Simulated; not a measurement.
## YGa, vacancy hop by nudged elastic band

input.yaml:

```yaml
crystal:
  lattice:
    - [8.587964, 0.0, 0.0]
    - [2.146991, -5.41988, 0.0]
    - [0.0, 0.0, -8.130818]
  atoms:
    - { symbol: "Y", position: [0.0689177, 0.7241327, 0.37624836] }
    - { symbol: "Y", position: [0.43086471, 0.26944797, 0.12770247] }
    - { symbol: Ga, position: [0.20931982, 0.1663534, 0.3740433] }
    - { symbol: Ga, position: [0.2952322, 0.83074319, 0.12763203] }
    - { symbol: "Y", position: [0.06829121, 0.72568821, 0.87751479] }
    - { symbol: "Y", position: [0.43292126, 0.26990958, 0.6249736] }
    - { symbol: Ga, position: [0.20782671, 0.16434183, 0.87433841] }
    - { symbol: Ga, position: [0.29047355, 0.83238729, 0.62303448] }
    - { symbol: "Y", position: [0.56911102, 0.72708495, 0.37545683] }
    - { symbol: Ga, position: [0.70832571, 0.16496281, 0.37712313] }
    - { symbol: Ga, position: [0.78933571, 0.84017871, 0.12203962] }
    - { symbol: "Y", position: [0.56996173, 0.72292313, 0.87668429] }
    - { symbol: "Y", position: [0.93004175, 0.27476504, 0.62336901] }
    - { symbol: Ga, position: [0.70671587, 0.1718503, 0.87675272] }
    - { symbol: Ga, position: [0.7945663, 0.830939, 0.63076347] }
kpoints:
  mp_grid: { grid: [2, 3, 2] }
magnetization:
  spin_polarized: false
scf:
  occupations: { method: cold, width: 0.15 }
hamiltonian:
  pseudopotentials: { kind: paw }
  xc: pbe
basis:
  ecutwfc: 420
neb:
  images: 3
  relax_end_points: true
  climbing: true
  f_tol: 0.1
  max_iterations: 40
  order_check: false
  final_atoms:
    - { symbol: "Y", position: [0.0689177, 0.7241327, 0.37624836] }
    - { symbol: "Y", position: [-0.07024323, 0.27816541, 0.13325972] }
    - { symbol: Ga, position: [0.20931982, 0.1663534, 0.3740433] }
    - { symbol: Ga, position: [0.2952322, 0.83074319, 0.12763203] }
    - { symbol: "Y", position: [0.06829121, 0.72568821, 0.87751479] }
    - { symbol: "Y", position: [0.43292126, 0.26990958, 0.6249736] }
    - { symbol: Ga, position: [0.20782671, 0.16434183, 0.87433841] }
    - { symbol: Ga, position: [0.29047355, 0.83238729, 0.62303448] }
    - { symbol: "Y", position: [0.56911102, 0.72708495, 0.37545683] }
    - { symbol: Ga, position: [0.70832571, 0.16496281, 0.37712313] }
    - { symbol: Ga, position: [0.78933571, 0.84017871, 0.12203962] }
    - { symbol: "Y", position: [0.56996173, 0.72292313, 0.87668429] }
    - { symbol: "Y", position: [0.93004175, 0.27476504, 0.62336901] }
    - { symbol: Ga, position: [0.70671587, 0.1718503, 0.87675272] }
    - { symbol: Ga, position: [0.7945663, 0.830939, 0.63076347] }
```

Run with:

```bash
dft run input.yaml --threads 4 --pin off --max-ram 8192MiB --backend cpu --events-out ev --progress --plain --runs-dir out
```

Origin of the cell: a database entry, scaled a little.

The cell is 2×1×2 cells of YGa with one Y taken out; atom 2 (Y) hops into the empty site, 4.29 Å away before the end points are relaxed. All atoms were shaken by about 0.02 Å first.

Output (shortened):

```
Warning: neb: disabling space-group detection — the band's intermediate images generally break the endpoint symmetry, so no spatial operation reduces the k-mesh or symmetrises the density, ex […]
Pseudopotentials: kind: paw
Pseudopotential: Y, paw, valence charge 11, recommended cutoff 420 eV (normal), Y.paw
Pseudopotential: Ga, paw, valence charge 13, recommended cutoff 420 eV (normal), Ga.paw
Functional definition: PBE
  exchange = pbe_x(kappa = kappa, mu = beta*pi^2/3)
  correlation = pbe_c(beta = beta)
parallel-image band execution: 3 concurrent image workers
NEB image 0
Crystal: 15 atoms, lattice volume = 378.455 Å³
Basis set: ecut = 420 eV, 7429 PW (Γ), exchange–correlation on 120×80×120 points (8 copies of the dense FFT grid, shifted against one another)
Bands: 109, of which v1, the nominal top of the filled ones, is band 91 counted from 1 (90 counted from 0)
[… 6 lines left out …]
Initial density: superposition of atomic densities (neutral atoms: chi_scale 0, normalization atom), corrected by the library's trained network
Functional: x = pbe(κ = 0.804, μ = 0.219515), c = pbe(β = 0.066725)
SCF iter   1: F=—  HF=-57212.045326 eV  Δρ=3.15e-3  dr2=1.04e-1
SCF iter   2: F=—  HF=-57212.033120 eV  S|Δr|=    0.00e0  Δρ=1.08e-3  dr2=5.11e-3
SCF iter   3: F=—  HF=-57212.033952 eV  S|Δr|=    0.00e0  Δρ=6.66e-4  dr2=3.08e-3
[… 2 lines left out …]
SCF iter   6: F=—  HF=-57212.032878 eV  S|Δr|=    0.00e0  Δρ=2.85e-5  dr2=4.76e-6
SCF iter   7: F=—  HF=-57212.032879 eV  S|Δr|=    0.00e0  Δρ=8.44e-6  dr2=4.64e-7
SCF iter   8: F=-57212.032879 eV  HF=-57212.032879 eV  S|Δr|=    0.00e0  Δρ=2.87e-6  dr2=4.89e-8
NEB iter   1: max|band force component| = 1.088e1 eV/Å  barrier→ = 7.9869 eV  barrier← = 7.9870 eV  Δτ_max = 0.2000 Å  (49 SCF iters)
NEB iter   2: max|band force component| = 4.751e0 eV/Å  barrier→ = 3.9783 eV  barrier← = 3.9783 eV  Δτ_max = 0.1620 Å  (30 SCF iters)
NEB iter   3: max|band force component| = 1.924e0 eV/Å  barrier→ = 2.7090 eV  barrier← = 2.7091 eV  Δτ_max = 0.1117 Å  (28 SCF iters)
NEB iter   4: max|band force component| = 7.205e-1 eV/Å  barrier→ = 2.4479 eV  barrier← = 2.4480 eV  Δτ_max = 0.0524 Å  (25 SCF iters)
NEB iter   5: max|band force component| = 1.301e-1 eV/Å  barrier→ = 2.3943 eV  barrier← = 2.3943 eV  CI = image 2  Δτ_max = 0.0259 Å  (25 SCF iters)
NEB iter   6: max|band force component| = 6.561e-2 eV/Å  barrier→ = 2.3855 eV  barrier← = 2.3856 eV  CI = image 2  Δτ_max = 0.0283 Å  (23 SCF iters)
NEB iter   7: max|band force component| = 6.527e-2 eV/Å  barrier→ = 2.3801 eV  barrier← = 2.3802 eV  CI = image 2  Δτ_max = 0.0592 Å  (8 SCF iters)
NEB iter   8: max|band force component| = 1.140e-1 eV/Å  barrier→ = 2.3689 eV  barrier← = 2.3690 eV  CI = image 2  Δτ_max = 0.0890 Å  (8 SCF iters)
NEB iter   9: max|band force component| = 1.476e-1 eV/Å  barrier→ = 2.3352 eV  barrier← = 2.3353 eV  CI = image 2  Δτ_max = 0.1995 Å  (25 SCF iters)
NEB iter  10: max|band force component| = 2.695e-1 eV/Å  barrier→ = 2.2065 eV  barrier← = 2.2066 eV  CI = image 2  Δτ_max = 0.0989 Å  (26 SCF iters)
NEB iter  11: max|band force component| = 5.431e-1 eV/Å  barrier→ = 2.1390 eV  barrier← = 2.1391 eV  CI = image 2  Δτ_max = 0.0496 Å  (25 SCF iters)
NEB iter  12: max|band force component| = 2.429e-1 eV/Å  barrier→ = 2.1095 eV  barrier← = 2.1096 eV  CI = image 2  Δτ_max = 0.0982 Å  (22 SCF iters)
NEB iter  13: max|band force component| = 2.049e-1 eV/Å  barrier→ = 2.0602 eV  barrier← = 2.0603 eV  CI = image 2  Δτ_max = 0.1934 Å  (23 SCF iters)
NEB iter  14: max|band force component| = 2.593e-1 eV/Å  barrier→ = 2.0027 eV  barrier← = 2.0027 eV  CI = image 2  Δτ_max = 0.1914 Å  (26 SCF iters)
NEB iter  15: max|band force component| = 2.885e-1 eV/Å  barrier→ = 1.9952 eV  barrier← = 1.9953 eV  CI = image 2  Δτ_max = 0.1930 Å  (26 SCF iters)
NEB iter  16: max|band force component| = 3.016e-1 eV/Å  barrier→ = 1.9931 eV  barrier← = 1.9932 eV  CI = image 2  Δτ_max = 0.1934 Å  (23 SCF iters)
NEB iter  17: max|band force component| = 2.845e-1 eV/Å  barrier→ = 1.9925 eV  barrier← = 1.9925 eV  CI = image 2  Δτ_max = 0.1937 Å  (20 SCF iters)
NEB iter  18: max|band force component| = 2.368e-1 eV/Å  barrier→ = 1.9925 eV  barrier← = 1.9925 eV  CI = image 2  Δτ_max = 0.1946 Å  (19 SCF iters)
NEB iter  19: max|band force component| = 1.543e-1 eV/Å  barrier→ = 1.9925 eV  barrier← = 1.9925 eV  CI = image 2  Δτ_max = 0.1957 Å  (18 SCF iters)
NEB iter  20: max|band force component| = 5.824e-2 eV/Å  barrier→ = 1.9924 eV  barrier← = 1.9925 eV  CI = image 2  Δτ_max = 0.0000 Å  (17 SCF iters)
--- NEB band (5 images, 20 band iterations, 466 SCF iterations, 68 more in tests of the images' electronic states and relaxations of end points) ---
  forward barrier  = 1.992440 eV
  backward barrier = 1.992500 eV
  lagrangian_above_aufbau_ev (what the smearing adds, to first order; not taken off the barriers): saddle image +0.004126 eV, end points +0.004067 and +0.003775 eV
  climbing image's point = of an order that was not read
  energies are F+E_penalty+E_count in eV, relative to image 0
  image     s (Å)  Δ vs image 0  max|band force component| (eV/Å)
      0    0.0000      0.000000                                 —
      1    1.4096      1.207365                          7.612e-4
  *   2    2.8191      1.992440                          1.543e-3
      3    5.1805      0.076473                          5.824e-2
      4    7.5467     -0.000060                                 —
```

The converged band:

```json
{"image": "0", "path over all atoms (Å)": "0.00", "ΔF (eV)": "0.000", "Y x": "4.27", "y": "-1.46", "z (Å)": "-1.02"}
{"image": "1", "path over all atoms (Å)": "1.41", "ΔF (eV)": "1.207", "Y x": "3.47", "y": "-1.25", "z (Å)": "-1.02"}
{"image": "2", "path over all atoms (Å)": "2.82", "ΔF (eV)": "1.992", "Y x": "2.25", "y": "-1.26", "z (Å)": "-1.02"}
{"image": "3", "path over all atoms (Å)": "5.18", "ΔF (eV)": "0.076", "Y x": "0.37", "y": "-1.60", "z (Å)": "-1.03"}
{"image": "4", "path over all atoms (Å)": "7.55", "ΔF (eV)": "0.000", "Y x": "-0.03", "y": "-1.46", "z (Å)": "-1.03"}
```

Relaxed start, forces in eV/Å:

```xyz
15
Lattice="8.588 0.000 0.000 2.147 -5.420 0.000 0.000 0.000 -8.131" Properties=species:S:1:pos:R:3:forces:R:3 pbc="T T T" image=0
Y     2.120   -3.902   -2.955   -0.003   -0.002    0.004
Y     4.267   -1.460   -1.023    0.000   -0.005    0.001
Ga    2.110   -0.818   -3.029   -0.007   -0.003    0.002
Ga    4.423   -4.510   -1.023    0.004    0.003   -0.001
Y     2.119   -3.902   -7.222   -0.001    0.000   -0.004
Y     4.263   -1.564   -5.089   -0.003   -0.006    0.000
Ga    2.107   -0.819   -7.149   -0.004   -0.004    0.000
Ga    4.221   -4.584   -5.089    0.004    0.000    0.001
Y     6.490   -3.888   -3.122    0.006    0.005    0.001
Ga    6.449   -0.848   -3.094   -0.007    0.002    0.001
Ga    8.549   -4.710   -1.024    0.009   -0.003    0.001
Y     6.491   -3.887   -7.056    0.005    0.002   -0.001
Y     8.603   -1.502   -5.087    0.001    0.001   -0.003
Ga    6.450   -0.849   -7.084   -0.008    0.004    0.000
Ga    8.635   -4.577   -5.088    0.003    0.007    0.000
```

Highest image (2), forces in eV/Å:

```xyz
15
Lattice="8.588 0.000 0.000 2.147 -5.420 0.000 0.000 0.000 -8.131" Properties=species:S:1:pos:R:3:forces:R:3 pbc="T T T" image=2
Y     2.185   -4.050   -3.222   -0.001    0.000    0.000
Y     2.253   -1.256   -1.025    0.000   -0.001    0.000
Ga    1.960   -0.973   -3.761    0.001    0.000   -0.001
Ga    4.234   -3.488   -1.025    0.000    0.001    0.000
Y     2.185   -4.050   -6.959   -0.001    0.000    0.000
Y     4.492   -1.579   -5.090    0.000   -0.001    0.000
Ga    1.960   -0.973   -6.419    0.001    0.000    0.001
Ga    4.588   -4.348   -5.090    0.000    0.000    0.000
Y     6.502   -4.042   -2.892   -0.001    0.000    0.000
Ga    6.420   -0.969   -2.759    0.001    0.000    0.001
Ga    8.845   -4.533   -1.025    0.001    0.001    0.000
Y     6.502   -4.042   -7.288   -0.001    0.000    0.000
Y     8.099   -1.849   -5.090   -0.001    0.001    0.000
Ga    6.420   -0.969   -7.422    0.001    0.000   -0.001
Ga    8.511   -4.720   -5.090    0.002    0.000    0.000
```

Relaxed end, forces in eV/Å:

```xyz
15
Lattice="8.588 0.000 0.000 2.147 -5.420 0.000 0.000 0.000 -8.131" Properties=species:S:1:pos:R:3:forces:R:3 pbc="T T T" image=4
Y     2.199   -3.890   -3.125    0.003    0.004    0.001
Y    -0.025   -1.463   -1.026   -0.006   -0.002   -0.001
Ga    2.155   -0.852   -3.098   -0.004    0.005    0.003
Ga    4.258   -4.714   -1.026    0.003   -0.007    0.000
Y     2.198   -3.891   -7.058    0.005    0.003   -0.002
Y     4.311   -1.503   -5.092   -0.001   -0.007   -0.001
Ga    2.155   -0.853   -7.086   -0.004    0.007   -0.002
Ga    4.343   -4.580   -5.092   -0.001    0.007    0.001
Y     6.413   -3.905   -2.957    0.005    0.001    0.003
Ga    6.401   -0.822   -3.029    0.000   -0.004   -0.004
Ga    8.720   -4.511   -1.026   -0.001    0.001    0.000
Y     6.413   -3.906   -7.226    0.005    0.002   -0.003
Y     8.557   -1.567   -5.092   -0.005   -0.005    0.000
Ga    6.402   -0.822   -7.154   -0.001   -0.005    0.005
Ga    8.516   -4.587   -5.091    0.003    0.000    0.000
```

Barrier of this path: 1.99 eV forwards, 1.99 eV backwards, after 20 band iterations.

Caveats: no moments, though an odd count or open d shells may carry them; the k mesh is coarse if the cell is a metal; a small cell with a neutral vacancy and no spin, whose shape can make like sites unlike; the cell is held at a rescaled volume, and strain moves barriers; the hop was drawn among near neighbours and need not be the easiest path; few images and a loose tolerance, and neither the top nor the ends were tested for their order.

It ran for 7.6 min on 4 threads of Intel(R) Xeon(R) Platinum 8488C (Sapphire Rapids) (shared host), peak memory 2 GiB, from the program's own first density.
